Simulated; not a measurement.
The system is CuO.

```xyz
4
Lattice="0.0000 -2.1166 -2.1166 -2.1166 0.0000 -2.1166 2.1166 2.1166 -4.2331" Properties=species:S:1:pos:R:3 pbc="T T T"
Cu    0.0233   -0.0336   -4.1419
Cu    0.0233    2.0829   -6.2584
O    -0.0233    0.0336   -6.4409
O    -0.0233    0.0336   -2.2078
```

The cell comes from a database or a generator and needn't be the stable form of this composition.

Base run:

```yaml
Program: an electronic-structure code
Functional: PBE
Potentials_or_basis: built-in PAW
Cutoff: "420 eV (not typed: the program's choice for these potentials)"
k_mesh: 10 × 10 × 6
Occupations: fermi-dirac, width 0.05 eV
Spin: no spin polarisation
Hubbard_terms: Cu d U = 5.3 eV
```

Its results: band gap on the k mesh none (metal or under the smearing width); pressure 8.4 GPa; largest force 1.350 eV/Å.

**Question.** The run is repeated on the same cell with these changes: hubbard terms from Cu d U = 5.3 eV to none; hubbard projectors from ortho-atomic (the default) to none. What comes out?

**Answer.** Band gap on the k mesh none (metal or under the smearing width); pressure 5.6 GPa; largest force 1.199 eV/Å.

Caveats: the run has no spin polarisation; forces of over 1 eV/Å show positions far from the minimum, so gaps and moduli don't describe the material at rest; U without spin polarisation on a metal has little footing (some runs); semilocal functionals often make such compounds metallic where correlation or magnetic order opens a gap, which also shifts bond lengths (some runs).

Wall time of the runs with 4 atoms in the input: PBE band structure, 24 s; PBE+U band structure, 30 s. They ran on 2 threads of Arm Neoverse V2. Launch command: `dft run input.yaml --threads 2 --pin off --max-ram 5632MiB --backend cpu --events-out ev --progress --plain --runs-dir out`. The times give a sense of scale, and aren't a controlled comparison. The hosts were shared, so the times are rough. The program was a development build.
